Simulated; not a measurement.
## Strain response of ZrOs

Method: DFT PBEsol, scalar-relativistic, plane waves, PAW. Run with 420 eV cutoff, 16×16×16 k-mesh, Gaussian smearing of 0.10 eV, no spin polarisation.

Reference structure (relaxed):

```
CELL_PARAMETERS angstrom
3.24729 0.00000 0.00000
0.00000 3.24729 0.00000
0.00000 0.00000 3.24729
ATOMIC_POSITIONS crystal
Zr 0.50000 0.50000 0.50000
Os 0.00000 0.00000 0.00000
```

Deformation: c alone is stretched, the rest of the cell is held and the atoms relax, all within the symmetry that the strain leaves. Energies are extrapolated to zero smearing. Stress is positive in compression, on the Cartesian axes of the cell above.

Spin–orbit coupling is left out, which can shift energies with elements as heavy as these.

| strain (%) | ΔE (meV/atom) | a (Å) | b (Å) | c (Å) | σxx (GPa) | σyy (GPa) | σzz (GPa) |
| --- | --- | --- | --- | --- | --- | --- | --- |
| -3.0 | ? | 3.247 | 3.247 | 3.150 | ? | ? | ? |
| -2.0 | 8.4 | 3.247 | 3.247 | 3.182 | 2.94 | 2.94 | 8.15 |
| -1.0 | ? | 3.247 | 3.247 | 3.215 | ? | ? | ? |
| +0.0 | 0.0 | 3.247 | 3.247 | 3.247 | -0.07 | -0.07 | -0.07 |
| +1.0 | 2.1 | 3.247 | 3.247 | 3.280 | -1.45 | -1.45 | -3.84 |
| +2.0 | 8.1 | 3.247 | 3.247 | 3.312 | -2.74 | -2.74 | -7.44 |
| +3.0 | 17.9 | 3.247 | 3.247 | 3.345 | -3.94 | -3.94 | -10.86 |

(1) Fill in the row at -3.0 %.

(2) Fill in the row at -1.0 %.

Results:

(1) ΔE 19.5 meV/atom; σxx 4.54 GPa; σyy 4.54 GPa; σzz 12.68 GPa.

(2) ΔE 2.0 meV/atom; σxx 1.40 GPa; σyy 1.40 GPa; σzz 3.90 GPa.

Run times: 7 of the runs behind this (PBEsol single point; inputs of 2 atoms) needed 4.2 to 16 s of wall time each (median 12 s), on one thread of Arm Neoverse V1 or Arm Neoverse V2. Launch command: `dft run input.yaml --threads 1 --pin off --max-ram 2560MiB --backend cpu --events-out ev --progress --plain --runs-dir out`. The hosts were shared, so the times are rough. The program was a development build.
